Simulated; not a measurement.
Input of a run:

The input input.yaml:

```yaml
crystal:
  lattice:
    - [0.0, 2.8304, 2.8304]
    - [2.8304, 0.0, 2.8304]
    - [2.8304, 2.8304, 0.0]
  atoms:
    - { symbol: As, position: [0.75, 0.75, 0.75] }
    - { symbol: Al, position: [0.0, 0.0, 0.0] }
kpoints:
  mp_grid: { grid: [8, 8, 8] }
scf:
  occupations: { method: fermi_dirac, width: 0.05 }
hamiltonian:
  xc: pbesol
  pseudopotentials: { kind: all_electron, lapw: { basis_error: 0.001 } }
output:
  forces: true
  stress: true
relax:
  f_tol: 0.02
  max_steps: 60
  cell: { p_target: 10 }
```

Potentials or basis: all-electron LAPW, scalar-relativistic.

The run is started by

```sh
$ dft run input.yaml --threads 1 --pin off --max-ram 3072MiB --backend cpu --events-out ev --progress --plain --runs-dir out
```

(1) Estimate the relaxed volume.

(2) Predict the relaxed cell.

## Answers

(1) 20.46 Å³/atom.

(2) a = 3.868 Å, b = 3.868 Å, c = 3.868 Å, α = 60.00°, β = 60.00°, γ = 60.00°.

The PBEsol cell relaxation behind this (2 atoms in its input) took 33 s on one thread of Arm Neoverse V1, with a peak memory of 0.28 GiB. The host was shared, and the program was a development build.
